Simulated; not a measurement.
Input file:

```yaml
crystal:
  lattice:
    - [3.3443357796, 0.0, 0.0]
    - [0.0, 3.9926929037, 0.0]
    - [0.0, 0.0, 7.9373507944]
  atoms:
    - { symbol: Ti, position: [0.0, 0.5, 0.0825162818], spin: 1.0 }
    - { symbol: Ti, position: [0.5, 0.0, 0.9174837182], spin: 1.0 }
    - { symbol: Br, position: [0.5, 0.5, 0.327659221] }
    - { symbol: Br, position: [0.0, 0.0, 0.672340779] }
    - { symbol: O, position: [0.5, 0.5, 0.9266140793] }
    - { symbol: O, position: [0.0, 0.0, 0.0733859207] }
basis:
  ecutwfc: 500
kpoints:
  mp_grid: { grid: [10, 10, 4] }
  band_path:
    path:
      - [[0.0, 0.0, 0.0], [0.5, 0.0, 0.0], [0.5, 0.5, 0.0], [0.0, 0.5, 0.0], [0.0, 0.0, 0.0], [0.0, 0.0, 0.5], [0.5, 0.0, 0.5], [0.5, 0.5, 0.5], [0.0, 0.5, 0.5], [0.0, 0.0, 0.5]]
      - [[0.5, 0.0, 0.0], [0.5, 0.0, 0.5]]
      - [[0.0, 0.5, 0.0], [0.0, 0.5, 0.5]]
      - [[0.5, 0.5, 0.0], [0.5, 0.5, 0.5]]
    npoints: 14
hamiltonian:
  xc: r2scan
scf:
  occupations: { method: gaussian, width: 0.1 }
  n_extra_bands: 15
output:
  forces: true
  stress: true
  eigenvalues: true
  populations: true
  dos: { projected: true, de: 0.02, nscf_kmesh: { grid: [15, 15, 6] } }
  bader: true
magnetization:
  spin_polarized: true
```

Run as
```bash
dft run input.yaml --threads 2 --pin off --max-ram 5120MiB --backend cpu --events-out ev --progress --plain --runs-dir out
```

Theory: DFT r2SCAN, scalar-relativistic, plane waves, PAW.

Part of what the program printed, abridged (final results; tables in files aren't shown):

```
SCF 1 converged in 23 iterations: F = -11740.518332 eV  dr2 = 1.14e-9
this state was not tested for a lower state beside it, because the mixer in use, unlike msr1, does not test its closes by its own steps (another_mixer; see scf.mixing.algorithm and scf.lower_state_search)
SCF converged after 23 iterations
Magnetization: -0.4652 μB (24.7674 up, 25.2326 down)
Absolute magnetization: 0.4748 μB (∫|ρ↑−ρ↓|, with the PAW one-centre terms)
Spin contamination: 0.0019 ħ² per cell (⟨S²⟩ above its minimum at these occupations)
Per-site moments (μB) at R_I (Å): [(-0.14921601, 0.82403533), (-0.14921601, 0.82403533), (-0.00024630, 1.05830383), (-0.00024630, 1.05830383), (-0.00560610, 0.82403533), (-0.00560610, 0.82403533)]
Free energy (F): -11740.518332 eV
Harris-Foulkes:  -11740.518332 eV  (|F-HF|=7.91e-10)
Internal energy: -11740.505666 eV  (E = F + TS)
E sigma→0 (E₀):  -11740.511999 eV
Entropy (-TS):   -0.012666 eV (-2.111 meV/atom)
Fermi energy:    8.276832 eV
--- Per-component energies (eV) ---
  E_band       = -540.941737
  E_kinetic    = 1169.024855
  E_local      = -5748.267303  (includes V_loc(G=0)·N_el)
  E_nonlocal   = 247.784464
  E_hartree    = 2454.820300
  E_xc         = -836.799681
  E_vxc        = -709.028071  (∫ρ·V_xc dr)
  E_paw        = -6972.699606  (= ΣΔE_a)
  E_vpaw       = -453.124844  (= ΣTr[D̂ρ^β])
  E_aug_tail   = 0.002170  (compensation charges beyond the density's cutoff)
  E_vtau       = 43.024183  (kinetic-family band-sum trace: ∫τ·v_τ [+ j·A + Jᵃ·Aᵃ] dr)
  E_ewald      = -2053.483681
  E_core_change = -0.887184  (= ΣΔE_core)
  E_smearing   = -0.012666  (= −TS)
--- Forces (eV/Å), atoms counted from 1 ---
  atom   1  Ti     0.00000000     0.00000000    -0.03140323
  atom   2  Ti     0.00000000     0.00000000     0.03140323
  atom   3  Br     0.00000000     0.00000000    -0.06703050
  atom   4  Br     0.00000000     0.00000000     0.06703050
  atom   5  O      0.00000000     0.00000000     0.35470174
  atom   6  O      0.00000000     0.00000000    -0.35470174
--- Stress (GPa, compression-positive) ---
        1.013202       0.000000       0.000000
        0.000000       0.977315       0.000000
        0.000000       0.000000       0.227498
  P = ⅓ Tr σ = 0.7393 GPa (7.393 kbar)
--- Band table (eV; the first three rows and the last of 216) ---
  k-point 0 ↑: bands = ["-52.4029", "-52.3115", "-27.7148", "-27.6730", "-27.6523", "-27.5478", "-27.4737", "-27.3941", "-13.6975", "-13.2344", "-8.4094", "-8.1657", "1.3762", "1.5587", "1.6062", "1.9136", "2.2864", "3.1768", "3.2216", "4.8074", "5.1584", "5.2956", "5.3982", "5.9933", "7.4575", "8.1925", "8.8548", "9.3092", "9.3116", "9.7877", "10.3289", "10.6571", "11.0221", "11.1863", "12.5686", "14.2464", "15.9622", "16.1498", "16.9795", "17.4282"]
  k-point 1 ↑: bands = ["-52.4029", "-52.3115", "-27.7148", "-27.6730", "-27.6523", "-27.5478", "-27.4737", "-27.3940", "-13.6972", "-13.2344", "-8.4394", "-8.1338", "1.2517", "1.5601", "1.6062", "1.9801", "2.2837", "3.2101", "3.4546", "4.8355", "4.8431", "5.2847", "5.4746", "5.9067", "7.4575", "8.2056", "8.8895", "9.2503", "9.3071", "9.7877", "10.4129", "10.7228", "11.0227", "11.1360", "12.9332", "14.2658", "15.2987", "16.0190", "16.9967", "17.6801"]
  k-point 2 ↑: bands = ["-52.4029", "-52.3115", "-27.7148", "-27.6730", "-27.6523", "-27.5478", "-27.4737", "-27.3940", "-13.6969", "-13.2344", "-8.4642", "-8.1071", "1.1570", "1.5614", "1.6063", "2.0178", "2.2811", "3.1989", "4.0237", "4.2410", "4.8647", "5.2724", "5.6133", "5.7579", "7.4576", "8.2189", "8.9402", "9.1755", "9.3023", "9.7876", "10.4853", "10.8118", "11.0263", "11.0620", "13.6545", "14.0814", "14.5873", "15.9094", "17.0205", "18.1308"]
  k-point 107 ↓: bands = ["-52.6010", "-52.6010", "-28.1203", "-28.1203", "-27.9116", "-27.9116", "-27.6350", "-27.6350", "-12.7688", "-12.7688", "-7.6653", "-7.6653", "-0.0881", "-0.0881", "1.4141", "1.4141", "2.0928", "2.0928", "2.6648", "2.6648", "3.8476", "3.8476", "4.8936", "4.8936", "8.9115", "8.9115", "9.2966", "9.2966", "9.5420", "9.5420", "10.5914", "10.5914", "12.2465", "12.2465", "14.7016", "14.7016", "15.8830", "15.8830", "16.6651", "16.6651"]
--- Löwdin populations: 6 sites ---
  site symbol q [e]    m [muB]
     0     Ti     10.9850    -0.2283
     1     Ti     10.9850    -0.2283
     2     Br      7.2086     0.0013
     3     Br      7.2086     0.0013
     4      O      6.7068    -0.0036
     5      O      6.7068    -0.0036
  spilling = 0.003983 (of n_electrons = 50.000000)
--- Bader charges: 6 sites ---
  site symbol charge [e]  shift [e]    m [muB]
     0     Ti      1.9110     0.0007    -0.1970
     1     Ti      1.9110     0.0007    -0.1970
     2     Br     -0.5672     0.0002    -0.0107
     3     Br     -0.5672     0.0002    -0.0107
     4      O     -1.3438     0.0009    -0.0249
     5      O     -1.3438     0.0009    -0.0249
  estimated error of the sums over rays = 5.6e-4 e
```

Self-consistency was reached.

The run took 4.7 min on 2 threads of Arm Neoverse V1, with other jobs on the host, peak memory 1.4 GiB.

The state reached may not be the lowest one. The cell holds layers, and r2SCAN describes their binding at middle range but leaves out its long-range dispersion part.